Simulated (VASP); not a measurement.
**GaAs under changes of volume**

One of the cells (19.754 Å³/atom); the others are scaled copies at fixed shape and fractional positions:

```
As Ga
1.0
    -2.49446    2.64913    1.49467
     2.49446   -2.64913    1.49467
     2.49446    2.64913   -1.49467
As Ga
1 1
Cartesian
  0.0000 0.0000 2.8471
  0.0000 2.6491 0.3051
```

Measurements of this composition are mostly on another form, of space group No. 216.

| Item | Value |
| --- | --- |
| Program | VASP 6.6.1 |
| Functional | PBE |
| Potentials or basis | VASP PAW PBE potentials, release 64 (As, Ga_d) |
| Cutoff | 520 eV |
| k mesh | 10 × 10 × 10 |
| Occupations | fermi-dirac, width 0.05 eV |
| Spin | no spin polarisation |

```csv
volume (Å³/atom),energy over the lowest point (meV/atom),pressure (GPa),largest force (eV/Å)
18.205,14.43,4.6,0.003
18.592,5.41,2.9,0.007
18.979,0.22,1.4,0.010
19.754,0.00,-1.2,0.016
20.141,?,?,?
20.529,11.13,-3.3,0.020
```

What does the run at 20.141 Å³/atom give?

Energy over the lowest point 4.31 meV/atom; pressure -2.3 GPa; largest force 0.018 eV/Å.

Worked out: A Birch-Murnaghan fit of order 3 (a polynomial in V^(-2/3)) to the other rows has its minimum at 19.37 Å³/atom with B0 = V·E''(V) = 65 GPa and B' = 4.2 at fixed shape and positions, which overstates the stiffness. It gives 4.28 meV/atom at 20.141 Å³/atom, against the run's 4.31, and -dE/dV = -2.3 GPa, against -2.3.

Energies are extrapolated to zero smearing.

Cost: 6 timed runs behind this (PBE equation of state; inputs of 2 atoms) took 80 s to 1.9 min of wall time each (median 1.8 min), on one MPI rank of Intel Xeon Platinum 8488C (Sapphire Rapids). Launch command: `mpirun -np 1 vasp_std > vasp.out`. The hosts were shared with other jobs, which can slow a run.
